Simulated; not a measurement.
Computed properties of LaI

```
CELL_PARAMETERS angstrom
3.92920 0.00000 0.00000
-1.96460 3.40279 0.00000
0.00000 0.00000 9.71200
ATOMIC_POSITIONS crystal
La 0.00000 0.00000 0.00000
La 0.00000 0.00000 0.50000
I 0.33333 0.66667 0.25000
I 0.66667 0.33333 0.75000
```

Atoms are numbered in the order listed.

The cell is COD entry 4343902, as deposited and not checked against the literature; nothing was relaxed.

Spin–orbit coupling is left out, though it moves levels of the heavy atoms by tenths of an eV or more.

Levels of theory: DFT, PBEsol, all-electron LAPW, scalar-relativistic; DFT, PBEsol, PAW with the program's default frozen-core files, scalar-relativistic.

For LAPW: a Γ-centred 8×8×3 k mesh, Fermi–Dirac smearing of 0.02 eV, basis error target 1 meV/atom, no spin polarisation. PAW takes a cutoff of 420 eV at this cell (files made with PBE, cores remade for this functional). The runs share mesh, smearing and spin set-up. Values come from LAPW unless marked.

| Quantity | Value |
| --- | --- |
| Density of states at the Fermi level (0.2 eV bin) | 0.68 states/eV per cell |
| Volume per atom | 32.46 Å³ |

**Question.** Give the computed value. Bader charges (from the PAW run).

**Answer.** La1 +0.83, I3 -0.83 e.

**Question.** Stress xx, yy, zz (compression positive): what does the calculation give?

**Answer.** -1.42, -1.42, -2.48 GPa.

**Question.** Predict this quantity. Band gap.

**Answer.** None at this level of theory (metallic, semimetallic, or a small gap that the functional closes).

**Question.** Predict this quantity. Löwdin charges (with 0.19 e of the cell spilling out of the atomic basis, so their sizes and signs hang on that basis).

**Answer.** La1 -0.13, I3 0.23 e.

**Question.** Give the computed value. Pressure at this cell.

**Answer.** -1.77 GPa.

Timing: of two timed runs behind this (inputs of 4 atoms), the shorter needed 20 s of wall time and the longer 31 s, on one thread of Intel Xeon 6975P-C (Granite Rapids). Launch command: `dft run input.yaml --threads 1 --pin off --max-ram 4096MiB --backend cpu --events-out ev --progress --plain --runs-dir out`. The hosts were shared with other jobs. The program was a development build.
